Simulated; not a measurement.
Straining MgRh

Level of theory: DFT PBE, scalar-relativistic, plane waves, PAW. Settings: 420 eV cutoff, 14×14×14 k-mesh, Gaussian smearing of 0.10 eV, no spin polarisation.

Reference structure (relaxed):

```
CELL_PARAMETERS angstrom
3.12228 0.00000 0.00000
0.00000 3.12228 0.00000
0.00000 0.00000 3.12228
ATOMIC_POSITIONS crystal
Mg 0.00000 0.00000 0.00000
Rh 0.50000 0.50000 0.50000
```

Deformation: uniaxial strain along c, with the lengths of a and b and the atoms relaxed and the angles held, all within the symmetry that the strain leaves. Energies are extrapolated to zero smearing.

| strain (%) | ΔE (meV/atom) | a (Å) | b (Å) | c (Å) |
| --- | --- | --- | --- | --- |
| -4.5 | 12.3 | 3.171 | 3.171 | 2.982 |
| -3.0 | 5.2 | 3.155 | 3.155 | 3.029 |
| -1.5 | 1.2 | 3.139 | 3.139 | 3.075 |
| +0.0 | 0.0 | 3.122 | 3.122 | 3.122 |
| +1.5 | 1.1 | 3.106 | 3.106 | 3.169 |
| +3.0 | 4.2 | 3.090 | 3.090 | 3.216 |
| +4.5 | 8.9 | 3.074 | 3.074 | 3.263 |

(1) What stiffness (1/V) d²E/dε² at zero strain does a cubic fit over all points give?

(2) How does the free axis a answer a small strain?

Answers

(1) A cubic fit gives (1/V) d²E/dε² = 110 GPa at zero strain (Young's modulus along this axis, angles held).

(2) Between the innermost points its strain is -0.35 times the applied one.

Wall-clock times with 2 atoms in the input, where recorded: PBE single point, 1.8 s; PBE cell relaxation (6 runs), 15 to 21 s each. They ran on one thread (processor not recorded). Each time covers all that its run computed. The program was a development build.
